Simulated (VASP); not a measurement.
# BaZrO3 (Pm-3m) in VASP: further runs

Aim: see how the results for BaZrO3 move with the level of theory and the settings. Levels: PBE, r2SCAN, LDA. Tasks: relaxation of cell and atoms.

Program: VASP 6.6.1. These are calculated values, not measurements. Logs are shortened: lines on timing, memory, paths and dates and some standing lists are left out, and cuts for length are marked.

## Step 1: Starting point

The structure is cubic, space group Pm-3m (No. 221). Conventional cell: a = 4.191 Å, b = 4.191 Å, c = 4.191 Å, α = 90.00°, β = 90.00°, γ = 90.00°. Ba (site symmetry m-3m) has 12 O at 2.96 Å as nearest neighbours. Zr (site symmetry m-3m) is surrounded by 6 O at 2.10 Å. O (site symmetry 4/mmm) has 2 Zr at 2.10 Å as nearest neighbours.

## Step 2: Relaxation of cell and atoms, PBE

Input file INCAR:

```
PREC     = Accurate       # precision mode
ENCUT    = 600            # plane-wave cutoff, eV
EDIFF    = 1E-6           # SCF threshold, eV
ISMEAR   = 0              # smearing method
SIGMA    = 0.03           # smearing width, eV
LREAL    = False          # projectors in reciprocal space
LASPH    = True           # aspherical terms in the spheres
NELM     = 80             # most SCF steps
ALGO     = Normal         # electronic algorithm
ISIF     = 3              # what is computed and relaxed
LWAVE    = False          # write WAVECAR
LCHARG   = False          # write CHGCAR
GGA      = PE             # functional
IBRION   = 2              # ionic algorithm
NSW      = 90             # ionic steps
EDIFFG   = -0.01          # ionic threshold
KPAR     = 2
```

Input file KPOINTS:

```
Automatic mesh
0
Gamma
  6 6 6
```

Input file POSCAR:

```
BaZrO3
1.0
    4.1913400000      0.0000000000      0.0000000000
    0.0000000000      4.1913400000      0.0000000000
    0.0000000000      0.0000000000      4.1913400000
Ba Zr O
1 1 3
Direct
    0.0000000000      0.0000000000      0.0000000000
    0.5000000000      0.5000000000      0.5000000000
    0.0000000000      0.5000000000      0.5000000000
    0.5000000000      0.0000000000      0.5000000000
    0.5000000000      0.5000000000      0.0000000000
```

Potentials or basis: VASP PAW PBE potentials, release 64 (Ba_sv, Zr_sv, O).

The run is started by

```
cat potpaw_PBE.64/Ba_sv/POTCAR potpaw_PBE.64/Zr_sv/POTCAR potpaw_PBE.64/O/POTCAR > POTCAR
mpirun -np 2 vasp_std > vasp.out
```

OUTCAR:

```text
PREC = Accurate
   ENCUT = 600
   EDIFF = 1E-6
   ISMEAR = 0
   LREAL = False
   LASPH = True
   NELM = 80
   ISIF = 3
   GGA = PE
   IBRION = 2
   NSW = 90
   EDIFFG = -0.01

 ion  position               nearest neighbor table
   1  0.000  0.000  0.000-   3 2.96   4 2.96   5 2.96   3 2.96   4 2.96   3 2.96   5 2.96   3 2.96
                             4 2.96   5 2.96   4 2.96   5 2.96   2 3.63   2 3.63   2 3.63   2 3.63
   2  0.500  0.500  0.500-   3 2.10   4 2.10   5 2.10   5 2.10   4 2.10   3 2.10   1 3.63   1 3.63
                             1 3.63   1 3.63   1 3.63   1 3.63   1 3.63   1 3.63
   3  0.000  0.500  0.500-   2 2.10   2 2.10   1 2.96   1 2.96   1 2.96   1 2.96
   4  0.500  0.000  0.500-   2 2.10   2 2.10   1 2.96   1 2.96   1 2.96   1 2.96
   5  0.500  0.500  0.000-   2 2.10   2 2.10   1 2.96   1 2.96   1 2.96   1 2.96

  LATTYP: Found a simple cubic cell.
 ALAT       =     4.1913400000

  Lattice vectors:

 A1 = (   4.1913400000,   0.0000000000,   0.0000000000)
 A2 = (   0.0000000000,   4.1913400000,   0.0000000000)
 A3 = (   0.0000000000,   0.0000000000,   4.1913400000)

Analysis of symmetry for initial positions (statically):
=====================================================================
 Subroutine PRICEL returns:
 Original cell was already a primitive cell.

 Routine SETGRP: Setting up the symmetry group for a
 simple cubic supercell.

 Subroutine GETGRP returns: Found 48 space group operations
 (whereof 48 operations were pure point group operations)
 out of a pool of 48 trial point group operations.

The static configuration has the point symmetry O_h .

Analysis of symmetry for dynamics (positions and initial velocities):
=====================================================================
 Subroutine PRICEL returns:
 Original cell was already a primitive cell.

 Routine SETGRP: Setting up the symmetry group for a
 simple cubic supercell.

 Subroutine GETGRP returns: Found 48 space group operations
 (whereof 48 operations were pure point group operations)
 out of a pool of 48 trial point group operations.

The dynamic configuration has the point symmetry O_h .

 Subroutine INISYM returns: Found 48 space group operations
 (whereof 48 operations are pure point group operations),
 and found     1 'primitive' translations

----------------------------------------------------------------------------------------

                                     Primitive cell

  volume of cell :      73.6307

  direct lattice vectors                    reciprocal lattice vectors
     4.191340000  0.000000000  0.000000000     0.238587182  0.000000000  0.000000000
     0.000000000  4.191340000  0.000000000     0.000000000  0.238587182  0.000000000
     0.000000000  0.000000000  4.191340000     0.000000000  0.000000000  0.238587182

  length of vectors
     4.191340000  4.191340000  4.191340000     0.238587182  0.238587182  0.238587182

  position of ions in fractional coordinates (direct lattice)
     0.000000000  0.000000000  0.000000000
     0.500000000  0.500000000  0.500000000
     0.000000000  0.500000000  0.500000000
     0.500000000  0.000000000  0.500000000
     0.500000000  0.500000000  0.000000000

  ion indices of the primitive-cell ions
   primitive index   ion index
                 1           1
                 2           2
                 3           3
                 4           4
                 5           5

----------------------------------------------------------------------------------------

 KPOINTS: Automatic mesh

Automatic generation of k-mesh.
 Grid dimensions read from file:
 generate k-points for:    6    6    6

 Generating k-lattice:

  Cartesian coordinates                     Fractional coordinates (reciprocal lattice)
     0.039764530  0.000000000  0.000000000     0.166666667  0.000000000  0.000000000
     0.000000000  0.039764530  0.000000000     0.000000000  0.166666667  0.000000000
     0.000000000  0.000000000  0.039764530     0.000000000  0.000000000  0.166666667

  Length of vectors
     0.039764530  0.039764530  0.039764530

  Shift w.r.t. Gamma in fractional coordinates (k-lattice)
     0.000000000  0.000000000  0.000000000

 Subroutine IBZKPT returns following result:
 ===========================================

 Found     20 irreducible k-points:

 Following reciprocal coordinates:
            Coordinates               Weight
  0.000000  0.000000  0.000000      1.000000
  0.166667  0.000000  0.000000      6.000000
  0.333333  0.000000  0.000000      6.000000
  0.500000  0.000000  0.000000      3.000000
  0.166667  0.166667  0.000000     12.000000
  0.333333  0.166667  0.000000     24.000000
[... 12 lines left out ...]
  0.500000  0.500000  0.333333      6.000000
  0.500000  0.500000  0.500000      1.000000
   k-points           NKPTS =     20   k-points in BZ     NKDIM =     20   number of bands    NBANDS=     24
   number of dos      NEDOS =    301   number of ions     NIONS =      5
   total plane-waves  NPLWV =  46656
   dimension x,y,z NGX =    36 NGY =   36 NGZ =   36
   dimension x,y,z NGXF=    72 NGYF=   72 NGZF=   72
   ions per type =               1   1   3
   NGX,Y,Z   is equivalent  to a cutoff of  14.28, 14.28, 14.28 a.u.
   NGXF,Y,Z  is equivalent  to a cutoff of  28.56, 28.56, 28.56 a.u.
 SYSTEM =  unknown system
   PREC   = accura    normal or accurate (medium, high low for compatibility)
   ISTART =      0    job   : 0-new  1-cont  2-samecut
   ICHARG =      2    charge: 1-file 2-atom 10-const
   ISPIN  =      1    spin polarized calculation?
   LNONCOLLINEAR =      F non collinear calculations
   LSORBIT =      F    spin-orbit coupling
   LASPH  =      T    aspherical Exc in radial PAW
   ENCUT  =  600.0 eV  44.10 Ry    6.64 a.u.   8.37  8.37  8.37*2*pi/ulx,y,z
   NELM   =     80;   NELMIN=  2; NELMDL= -5     # of ELM steps
   EDIFF  = 0.1E-05   stopping-criterion for ELM
   LREAL  =      F    real-space projection
   EDIFFG = -.1E-01   stopping-criterion for IOM
   NSW    =     90    number of steps for IOM
   IBRION =      2    ionic relax: 0-MD 1-quasi-New 2-CG
   NFREE  =      1    steps in history (QN), initial steepest desc. (CG)
   ISIF   =      3    stress and relaxation
   ISYM   =      2    0-nonsym 1-usesym 2-fastsym
   POTIM  = 0.5000    time-step for ionic-motion
   TEBEG  =    0.0;   TEEND  =   0.0 temperature during run
   PSTRESS=    0.0 pullay stress
   NELECT =      40.0000    total number of electrons
   NUPDOWN=      -1.0000    fix difference up-down
   EMIN   =  10.00;   EMAX   =-10.00  energy-range for DOS
   EFERMI =   0.00;   METHOD = LEGACY
   ISMEAR =     0;   SIGMA  =   0.03  broadening in eV -4-tet -1-fermi 0-gaus
   EFERMI_NEDOS =   21; number of points for ismear=-14 and -15
   IALGO  =     38    algorithm
   IMIX   =      4    mixing-type and parameters
     AMIX     =   0.40;   BMIX     =  1.00
     AMIX_MAG =   1.60;   BMIX_MAG =  1.00
  volume/ion in A,a.u.               =      14.73        99.38
  Fermi-wavevector in a.u.,A,eV,Ry     =   1.335802  2.524299 24.277770  1.784366
  Thomas-Fermi vector in A             =   2.464478
   LORBIT       =      0    0 simple, 1 ext, 2 COOP (PROOUT), +10 PAW based schemes
   GGA     = PE    functional components
   LHFCALC =     F    Hartree Fock is set to
   AEXX    =    0.0000 exact exchange contribution
   IVDW    =     0    specifies the selected vdW correction
   LEPSILON=     F    determine dielectric tensor
   LRPA    =     F    only Hartree local field effects (RPA)
 conjugate gradient relaxation of ions
 non-spin polarized calculation
 Gauss-broadening in eV      SIGMA  =   0.03
  energy-cutoff  :      600.00
  volume of cell :       73.63
 maximum number of plane-waves:      2517
 NGX is ok and might be reduce to    36
   NGX = 17   NGY = 17   NGZ = 17

--------------------------------------- Ionic step        1  -------------------------------------------

 number of electron      40.0000010 magnetization

 Free energy of the ion-electron system (eV)
  ---------------------------------------------------
  ext. energy  EPLUGINS =         0.00000000
  ---------------------------------------------------
  free energy    TOTEN  =       -41.69366484 eV

  energy without entropy =      -41.69366484  energy(sigma->0) =      -41.69366484

------------------------ aborting loop because EDIFF is reached ----------------------------------------

  FORCE on cell =-STRESS in cart. coord.  units (eV):
  Direction    XX          YY          ZZ          XY          YZ          ZX
  --------------------------------------------------------------------------------------
  -------------------------------------------------------------------------------------
  Total        2.2680613      2.2680613      2.2680613     -0.0000000      0.0000000     -0.0000000
  in kB       49.3522207     49.3522207     49.3522207     -0.0000000      0.0000000     -0.0000000
  external PRESSURE =      49.3522207 kB  Pullay stress =       0.0000000 kB
[... 63 lines left out ...]
  energy  without entropy=      -41.6886668941  energy(sigma->0) =      -41.68866689

--------------------------------------- Ionic step        3  -------------------------------------------

 number of electron      40.0000023 magnetization

 Free energy of the ion-electron system (eV)
  ---------------------------------------------------
  ext. energy  EPLUGINS =         0.00000000
  ---------------------------------------------------
  free energy    TOTEN  =       -41.72835832 eV

  energy without entropy =      -41.72835832  energy(sigma->0) =      -41.72835832

 E-fermi :   3.8244     XC(G=0): -10.6144

 val. band max:        3.5680174312   @ k =   0.5000   0.5000   0.5000
 cond. band min:       6.6891215455   @ k =   0.0000   0.0000   0.0000
 fundamental gap:      3.1211041143
 Fermi energy:         3.8243740279

 k-point     1 :       0.0000    0.0000    0.0000
  band No.  band energies     occupation
      1     -43.6451      2.00000
      2     -21.8427      2.00000
      3     -21.7654      2.00000
      4     -21.7654      2.00000
      5     -21.7654      2.00000
      6     -12.7487      2.00000
[... 561 lines left out ...]
  FREE ENERGIE OF THE ION-ELECTRON SYSTEM (eV)
  ---------------------------------------------------
  free  energy   TOTEN  =       -41.7283583226 eV

  energy  without entropy=      -41.7283583226  energy(sigma->0) =      -41.72835832

 reached required accuracy - stopping structural energy minimisation
```

It took 40 s on 2 MPI ranks of AMD EPYC 9R45 (Zen 5), shared host; peak memory 0.22 GiB.

Results:

```
Free energy                            : -41.7284 eV
Relaxed volume                         : 15.19 Å³/atom
Relaxed cell                           : a = 4.235 Å, b = 4.235 Å, c = 4.235 Å, α = 90.00°, β = 90.00°, γ = 90.00°
Space group after relaxing (to 0.05 Å) : Pm-3m (No. 221)
Energy gained by relaxing              : 6.9 meV/atom
Ionic steps                            : 3
Pressure after relaxing                : 0.0 GPa
Band gap on the k mesh                 : 3.12 eV, indirect (least direct gap 3.38 eV)
```

Step by step:
```tsv
step	energy change (eV)	largest force (eV/Å)	pressure (GPa)	volume (Å³)
1	0.0000	0.0000	4.94	73.63
2	0.0050	0.0000	-4.70	78.57
3	-0.0347	0.0000	-0.01	75.96
```

Final structure:
```yaml
crystal:
  lattice:
    - [4.23510, 0.00000, 0.00000]
    - [0.00000, 4.23510, 0.00000]
    - [0.00000, 0.00000, 4.23510]
  atoms:
    - { symbol: Ba, position: [0.00000, 0.00000, 0.00000] }
    - { symbol: Zr, position: [0.50000, 0.50000, 0.50000] }
    - { symbol: O, position: [0.00000, 0.50000, 0.50000] }
    - { symbol: O, position: [0.50000, 0.00000, 0.50000] }
    - { symbol: O, position: [0.50000, 0.50000, 0.00000] }
```

Caveat: spin-orbit coupling is left out, which moves the levels of the heavy elements. Zero-point motion and thermal expansion aren't in these numbers.

(Part 1 of 2 ends here.)
